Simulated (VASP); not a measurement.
Li3ClO:

```
Cl O Li
1.0
     3.90834    0.00000    0.00000
     0.00000    3.90834    0.00000
     0.00000    0.00000    3.90834
Cl O Li
1 1 3
Cartesian
  0.0000 0.0000 0.0000
  1.9542 1.9542 1.9542
  1.9542 1.9542 0.0000
  1.9542 0.0000 1.9542
  0.0000 1.9542 1.9542
```

The cell comes from a database or a generator and needn't be the stable form of this composition.

| Item | Value |
| --- | --- |
| Program | VASP 6.6.1 |
| Task | relaxation of cell and atoms |
| Functional | PBEsol |
| Potentials or basis | VASP PAW PBE potentials, release 64 (Cl, O, Li_sv) |
| Cutoff | 600 eV |
| k mesh | 6 × 6 × 6 |
| Occupations | gaussian, width 0.02 eV |
| Spin | no spin polarisation |

At the start: pressure -2.7 GPa; volume 11.94 Å³/atom.

**Question.** Where does the relaxation end?

**Answer.** Over 3 steps the energy falls by 5.7 meV/atom and the volume is 11.31 Å³/atom (-5.2 %); space group Pm-3m (No. 221, to 0.05 Å).

The path:
```csv
step,energy change (eV),largest force (eV/Å),pressure (GPa),volume (Å³)
1,0.0000,0.0000,-2.73,59.70
2,-0.0222,0.0000,-1.33,57.96
3,-0.0283,0.0000,-0.04,56.57
```

Final structure:
```yaml
crystal:
  lattice:
    - [3.83882, 0.00000, 0.00000]
    - [0.00000, 3.83882, 0.00000]
    - [0.00000, 0.00000, 3.83882]
  atoms:
    - { symbol: Cl, position: [0.00000, 0.00000, 0.00000] }
    - { symbol: O, position: [0.50000, 0.50000, 0.50000] }
    - { symbol: Li, position: [0.50000, 0.50000, 0.00000] }
    - { symbol: Li, position: [0.50000, 0.00000, 0.50000] }
    - { symbol: Li, position: [0.00000, 0.50000, 0.50000] }
```

Caveat: the cutoff is under 1.25 times the usual one of these potentials, so pressure, stress and relaxed cells hold a basis-set (Pulay) error; the PAW data sets were made with another functional, which shifts forces and pressure a little.

Run time: the PBEsol cell relaxation behind this (5 atoms in its input) took 33 s (wall time) on 2 MPI ranks of Intel Xeon Platinum 8259CL (Skylake/Cascade Lake). The command was `mpirun -np 2 vasp_std > vasp.out`. The host was shared with other jobs, which can slow a run.
